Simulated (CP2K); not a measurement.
## TlBr under changes of volume

One of the cells (31.522 Å³/atom); the others are scaled copies at fixed shape and fractional positions:

```xyz
2
Lattice="3.9800 0.0000 0.0000 0.0000 3.9800 0.0000 0.0000 0.0000 3.9800" Properties=species:S:1:pos:R:3 pbc="T T T"
Tl    0.0000    0.0000    0.0000
Br    1.9900    1.9900    1.9900
```

```yaml
Program: CP2K 2026.2
Functional: PBEsol
Potentials_or_basis: POTENTIAL_UZH Tl GTH-PBE-q13, Br GTH-PBE-q7; TZVP-MOLOPT-PBE-GTH basis
Density_cutoff: 6123 eV
k_mesh: 7 × 7 × 7
Occupations: fermi-dirac, width 0.0259 eV
Spin: no spin polarisation
```

```tsv
volume (Å³/atom)	energy over the lowest point (meV/atom)	pressure (GPa)	gap on the mesh (eV)
29.631	?	?	?
30.262	0.00	0.1	2.05
30.892	0.75	-0.4	2.08
31.522	3.45	-0.9	2.11
32.153	7.86	-1.3	2.14
32.783	13.77	-1.7	2.16
33.414	20.99	-2.0	2.19
```

Problem. What does the run at 29.631 Å³/atom give?

Solution. Energy over the lowest point 1.46 meV/atom; pressure 0.7 GPa; gap on the mesh 2.02 eV.

Worked out: A Birch-Murnaghan fit of order 3 (a polynomial in V^(-2/3)) to the other rows has its minimum at 30.35 Å³/atom with B0 = V·E''(V) = 27 GPa and B' = 5.3. It gives 1.48 meV/atom at 29.631 Å³/atom, against the run's 1.46, and -dE/dV = 0.7 GPa, against 0.7. A straight line through the other rows of the gap, of slope 1.4 eV per unit of ln V (its deformation potential), extrapolates to 2.02 eV, against the run's 2.02.

Energies are extrapolated to zero smearing.

Caveats: the potentials were made for another functional, which shifts forces and pressure; spin-orbit coupling is left out, which as a rule narrows the gap of such compounds by several tenths of an eV; an odd mesh through Γ misses points on the zone boundary, where band edges often lie; the basis of atomic orbitals isn't converged, which shifts pressures, moduli and gaps.

Timing: 7 timed runs behind this (PBEsol single point; inputs of 2 atoms) needed 14 to 26 s of wall time each (median 16 s), on 2 threads of Arm Neoverse V1. Launch command: `OMP_NUM_THREADS=2 cp2k.psmp -i tlbr_eos.inp -o tlbr_eos.out`. The hosts were shared, so the times are rough.
